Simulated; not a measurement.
Wires are cut from relaxed bulk TaRu (Pm-3m, 15.48 Å³/atom, gap on the mesh 0.00 eV); atoms and period are relaxed, and energies count from that bulk.

Theory: DFT PBEsol, scalar-relativistic, plane waves, PAW.

Cutoff 420 eV; k points 1×1×10 on the computed 16-atom cell (Γ-centred); Gaussian smearing, width 0.05 eV; no spin polarisation.

Start ([111] wire, 16 host atoms a period):

```
CELL_PARAMETERS angstrom
14.10000 0.00000 0.00000
0.00000 13.70000 0.00000
0.00000 0.00000 5.43830
ATOMIC_POSITIONS crystal
Ta 0.40909 0.50000 0.16667
Ta 0.31818 0.33794 0.50000
Ta 0.31818 0.66206 0.50000
Ta 0.68182 0.33794 0.16667
Ta 0.68182 0.66206 0.16667
Ta 0.59091 0.50000 0.50000
Ta 0.50000 0.33794 0.83333
Ta 0.50000 0.66206 0.83333
Ru 0.31818 0.33794 0.00000
Ru 0.31818 0.66206 0.00000
Ru 0.59091 0.50000 0.00000
Ru 0.50000 0.33794 0.33333
Ru 0.50000 0.66206 0.33333
Ru 0.40909 0.50000 0.66667
Ru 0.68182 0.33794 0.66667
Ru 0.68182 0.66206 0.66667
```

Relax it.

The free energy falls by 298 meV/atom.

* excess energy (eV per host atom): 1.499
* line energy (eV/Å): 4.638
* period (Å): 5.171
* gap on the mesh (eV): 0

Relaxed structure:
```yaml
crystal:
  lattice:
    - [14.10000, 0.00000, 0.00000]
    - [0.00000, 13.70000, 0.00000]
    - [0.00000, 0.00000, 5.17065]
  atoms:
    - { symbol: Ta, position: [0.40234, 0.50000, 0.13693] }
    - { symbol: Ta, position: [0.33143, 0.34235, 0.48669] }
    - { symbol: Ta, position: [0.33143, 0.65765, 0.48669] }
    - { symbol: Ta, position: [0.66857, 0.34235, 0.17998] }
    - { symbol: Ta, position: [0.66857, 0.65765, 0.17998] }
    - { symbol: Ta, position: [0.59766, 0.50000, 0.52973] }
    - { symbol: Ta, position: [0.50000, 0.32805, 0.83333] }
    - { symbol: Ta, position: [0.50000, 0.67195, 0.83333] }
    - { symbol: Ru, position: [0.33437, 0.34256, 0.97117] }
    - { symbol: Ru, position: [0.33437, 0.65744, 0.97117] }
    - { symbol: Ru, position: [0.59432, 0.50000, 0.02681] }
    - { symbol: Ru, position: [0.50000, 0.34882, 0.33333] }
    - { symbol: Ru, position: [0.50000, 0.65118, 0.33333] }
    - { symbol: Ru, position: [0.40568, 0.50000, 0.63985] }
    - { symbol: Ru, position: [0.66563, 0.34256, 0.69549] }
    - { symbol: Ru, position: [0.66563, 0.65744, 0.69549] }
```

Spin-orbit coupling is left out, which matters for the bands of heavy elements.

Each run keeps its start's symmetry and one magnetic start, so lower states can exist.

It took 7.4 min on 4 threads of AMD EPYC 7R43 64-Core Processor (Zen 3), with other jobs on the host, peak memory 3.3 GiB.